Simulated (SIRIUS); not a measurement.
ThSb in SIRIUS: convergence with density tol

Input of the first run (density tol 0.01); the others differ in this setting and in those tied to it:

The input sirius.json:

```json
{
  "control": {
    "processing_unit": "cpu",
    "verbosity": 2,
    "num_bands_to_print": 28,
    "print_forces": true,
    "print_stress": true
  },
  "parameters": {
    "electronic_structure_method": "pseudopotential",
    "xc_functionals": ["XC_GGA_X_PBE", "XC_GGA_C_PBE"],
    "gk_cutoff": 9.0,
    "pw_cutoff": 18.0,
    "ngridk": [7, 7, 7],
    "shiftk": [0, 0, 0],
    "smearing": "gaussian",
    "smearing_width": 0.0018374661,
    "num_bands": 28,
    "num_mag_dims": 0,
    "num_dft_iter": 100,
    "energy_tol": 0.01,
    "density_tol": 0.01
  },
  "iterative_solver": {
    "type": "davidson",
    "min_tolerance": 1e-09,
    "tolerance_scale": [0.1, 0.25]
  },
  "mixer": {
    "type": "anderson",
    "beta": 0.7,
    "max_history": 8
  },
  "settings": {
    "tol_ne": 1e-10,
    "pseudo_grid_cutoff": 6.5
  },
  "unit_cell": {
    "lattice_vectors": [
      [0.0, 5.969644827693, 5.969644827693],
      [5.969644827693, 0.0, 5.969644827693],
      [5.969644827693, 5.969644827693, 0.0]
    ],
    "atom_coordinate_units": "lattice",
    "atom_types": ["Th", "Sb"],
    "atom_files": {
      "Th": "Th.json",
      "Sb": "Sb.json"
    },
    "atoms": {
      "Th": [
        [0.0, 0.0, 0.0]
      ],
      "Sb": [
        [0.5, 0.5, 0.5]
      ]
    }
  }
}
```

Potentials or basis: PseudoDojo 0.5 PBE standard (scalar relativistic) with in-house norm-conserving actinide files, PBE (scalar relativistic).

Run with:

```console
$ upf_to_json Th.upf
$ upf_to_json Sb.upf
$ OMP_NUM_THREADS=1 sirius.scf --input=sirius.json --output=out.json --task=0
```

Hardware: 1 thread of Arm Neoverse V1, with other jobs on the host.

```
density tol  energy less the tightest run, at zero smearing (meV/atom)  SCF cycles  CPU time (s)  peak memory (GiB)
       0.01                                                       0.00          11            87               0.51
      0.001                                                       0.00          11            87               0.51
     0.0001                                                       0.00          11            89               0.51
      1e-05                                                       0.00          11            90                0.5
      1e-06                                                       0.00          11            88               0.51
      1e-07                                                       0.00          13            99               0.51
```

Against the tightest run, the energy stays within 1 meV/atom from 0.01 on. The tightest run that finished is the yardstick and may itself not be fully converged.
